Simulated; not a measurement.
Crystal: Zn2SeS.

```
Se Zn S
1.0
     3.90929    0.00000    0.00000
     0.00000    3.90929    0.00000
     0.00000    0.00000    5.52212
Se Zn S
1 2 1
Direct
  0.00000 0.00000 0.50000
  0.00000 0.50000 0.23694
  0.50000 0.00000 0.76306
  0.50000 0.50000 0.00000
```

The cell comes from a database or a generator and needn't be the stable form of this composition.

Base run:

* Program: an electronic-structure code
* Functional: LDA
* Potentials or basis: built-in PAW
* Cutoff: 420 eV
* Density cutoff: 1680 eV
* k mesh: 7 × 7 × 5
* Occupations: fermi-dirac, width 0.05 eV
* Spin: no spin polarisation

Its results: band gap on the k mesh 1.37 eV, direct; pressure -3.6 GPa; largest force 0.010 eV/Å.

Question: After a change of settings the same cell gave: band gap on the k mesh 2.17 eV, direct; pressure 0.0 GPa; largest force 0.007 eV/Å. Which change was it?
A. functional from LDA to r2SCAN; cutoff from 420 eV to 500 eV; density cutoff from 1680 eV to 2000 eV
B. functional from LDA to PBEsol
C. functional from LDA to PBEsol; spin from no spin polarisation to spin-orbit coupling, no magnetisation; potential files from those of the base run to others of the same set

Answer: A.

r2SCAN gives the wider gap, since meta-GGAs in the generalised Kohn-Sham scheme recover part of the derivative discontinuity.

Caveats: the PAW data sets come from PBE, with cores solved anew for the run's functional, which leaves a small shift of forces and pressure.

Not every run made on this cell is shown here.

Run times: 6 timed runs behind this (inputs of 4 atoms) took 22 s to 1.8 min of wall time each (median 54 s), on 1 to 2 threads of various AMD EPYC, Arm Neoverse and Intel Xeon processors, plus one NVIDIA H100 GPU for 2 of the runs. For example: PBEsol band structure, 22 s on one thread; PBEsol band structure with spin-orbit coupling, 76 s on 2 threads. Each time covers all that its run computed. The hosts were shared, and the program was a development build.
